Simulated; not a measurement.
**SrN2: equation of state**

The task here is to estimate one member of a computed series from the others.

Computed with an electronic-structure code (DFT PBEsol, scalar-relativistic, unless a step's input says otherwise).

## Starting point

Symmetry: I4/mmm, No. 139, tetragonal system. The conventional cell has a = 3.812 Å, b = 3.812 Å, c = 6.283 Å, α = 90.00°, β = 90.00°, γ = 90.00°. Sr (site symmetry 4/mmm) is surrounded by 10 N at 2.53 to 2.76 Å. Around N (site symmetry 4mm) lie 1 N at 1.23 Å.

Coordinates:

```
CELL_PARAMETERS angstrom
-1.90595 1.90595 3.14130
1.90595 -1.90595 3.14130
1.90595 1.90595 -3.14130
ATOMIC_POSITIONS crystal
Sr 0.00000 0.00000 0.00000
N 0.40240 0.40240 0.00000
N 0.59760 0.59760 0.00000
```

Atoms are numbered in the order of the input: Sr1, N2, N3.

Set-up of the first run:

input.yaml reads:

```yaml
crystal:
  lattice:
    - [-1.8801907612, 1.8801907612, 3.0988447956]
    - [1.8801907612, -1.8801907612, 3.0988447956]
    - [1.8801907612, 1.8801907612, -3.0988447956]
  atoms:
    - { symbol: Sr, position: [0.0, 0.0, 0.0] }
    - { symbol: "N", position: [0.4024, 0.4024, 0.0] }
    - { symbol: "N", position: [0.5976, 0.5976, 0.0] }
kpoints:
  mp_grid: { grid: [11, 11, 11] }
  band_path:
    path:
      - [0.0, 0.0, 0.0]
      - [0.0, 0.0, 0.5]
      - [0.25, 0.25, 0.25]
      - [0.0, 0.5, 0.0]
      - [0.0, 0.0, 0.0]
      - [0.5, 0.5, -0.5]
      - [0.3420331288, 0.6579668712, -0.3420331288]
      - [-0.3420331288, 0.3420331288, 0.3420331288]
      - [0.0, 0.0, 0.0]
    npoints: 5
scf:
  occupations: { method: fermi_dirac, width: 0.01 }
hamiltonian:
  xc: pbesol
  pseudopotentials: { kind: all_electron, lapw: { basis_error: 0.0005 } }
output:
  forces: true
  stress: true
  eigenvalues: true
```

On the command line:

```console
dft run input.yaml --threads 1 --pin off --max-ram 4096MiB --backend cpu --events-out ev --progress --plain --runs-dir out
```

Steps of the session up to this table: Volume × 0.96, LAPW; Volume × 0.96, PAW; Volume × 0.96, crystal datasets; Volume × 0.99, LAPW; Volume × 0.99, PAW; Volume × 0.99, crystal datasets; Volume × 1.02, LAPW; Volume × 1.02, PAW; Volume × 1.02, crystal datasets; Volume × 1.06, LAPW; Volume × 1.06, PAW; Volume × 1.06, crystal datasets.

One table of the session follows, with a row left open; its other results are not shown here.

| method | volume (Å³/atom) | largest force (eV/Å) |
| --- | --- | --- |
| LAPW | 14.606 | 2.440 |
| LAPW | 15.063 | 1.600 |
| LAPW | 15.519 | 0.840 |
| LAPW | 16.128 | 0.064 |
| PAW | 14.606 | 2.406 |
| PAW | 15.063 | 1.569 |
| PAW | 15.519 | 0.810 |
| PAW | 16.128 | 0.095 |
| crystal datasets | 14.606 | ? |
| crystal datasets | 15.063 | 1.600 |
| crystal datasets | 15.519 | 0.839 |
| crystal datasets | 16.128 | 0.064 |

Q: Estimate the row for crystal datasets, 14.606 from the others.

The run gave: largest force (eV/Å): 2.441. In the column «largest force (eV/Å)» it is the highest.

To keep in mind: Warnings in the runs' records: gradients without spin orbit, crystal datasets made.

Timing: 12 timed runs behind this (inputs of 3 atoms) took 5.8 s to 3.9 min of wall time each (median 54 s), on one thread of Arm Neoverse V1. The hosts were shared, so the times are rough. The program was a development build.
